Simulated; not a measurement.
**Where the states of ZrB lie**

```
Zr B
1.0
     0.00000    2.32500    2.32500
     2.32500    0.00000    2.32500
     2.32500    2.32500    0.00000
Zr B
1 1
Direct
  0.00000 0.00000 0.00000
  0.50000 0.50000 0.50000
```

The geometry is COD entry 9008776, unchecked; take it as a test cell.

Spin polarisation is left out, and whether a magnetic state lies lower isn't shown here.

Method: DFT, PBE, all-electron LAPW, scalar-relativistic.

Sampling and basis: a Γ-centred 14×14×14 k mesh, Fermi–Dirac smearing of 0.05 eV, basis error target 0.5 meV/atom, no spin polarisation.

States per eV and cell, averaged over 0.4 eV, from -8.2 to 3.2 eV, with energies (bin centres) from the Fermi level; empty bins are left out. The partial columns, the largest 4 alone, are projections on Löwdin-orthogonalised atomic shells (those that the program's projection atoms carry: the occupied ones and, for some elements, an empty d or f shell; other empty shells have no column), summed over atoms of an element. Weights on diffuse s and p shells depend on that basis and aren't pure angular character.

```csv
E (eV),total,Zr 4d,B 2p,B 2s,Zr 5s
-8.1,0.04,0.00,0.00,0.01,0.02
-7.7,0.10,0.00,0.00,0.03,0.05
-7.3,0.14,0.00,0.01,0.05,0.07
-6.9,0.20,0.01,0.02,0.07,0.08
-6.5,0.34,0.06,0.03,0.13,0.10
-6.1,0.85,0.29,0.04,0.34,0.13
-5.7,0.97,0.35,0.05,0.42,0.10
-5.3,1.13,0.42,0.05,0.52,0.08
-4.9,0.85,0.28,0.04,0.43,0.05
-4.5,0.32,0.09,0.03,0.16,0.02
-4.1,0.07,0.02,0.01,0.03,0.00
-3.7,0.10,0.03,0.03,0.03,0.00
-3.3,0.31,0.12,0.11,0.05,0.01
-2.9,0.62,0.26,0.24,0.05,0.03
-2.5,0.85,0.37,0.35,0.05,0.04
-2.1,0.96,0.41,0.42,0.04,0.04
-1.7,0.88,0.38,0.40,0.03,0.03
-1.3,1.20,0.67,0.44,0.03,0.02
-0.9,4.31,2.21,1.81,0.09,0.02
-0.5,2.30,1.18,1.03,0.02,0.01
-0.1,1.20,0.65,0.50,0.02,0.00
0.3,0.80,0.42,0.35,0.01,0.00
0.7,0.59,0.30,0.27,0.01,0.00
1.1,0.45,0.22,0.21,0.00,0.00
1.5,0.31,0.15,0.15,0.00,0.00
1.9,0.32,0.17,0.14,0.00,0.00
2.3,0.48,0.28,0.18,0.01,0.00
2.7,0.67,0.35,0.28,0.01,0.00
3.1,0.70,0.43,0.24,0.02,0.00
```

Task: Where is the centre of the filled Zr 4d states between -14 eV and the top of the filled states?

Result: -2.06 eV from the Fermi level.

The run behind this (2 atoms in its input) took 19 s of wall time on one thread (processor not recorded). The program was a development build.
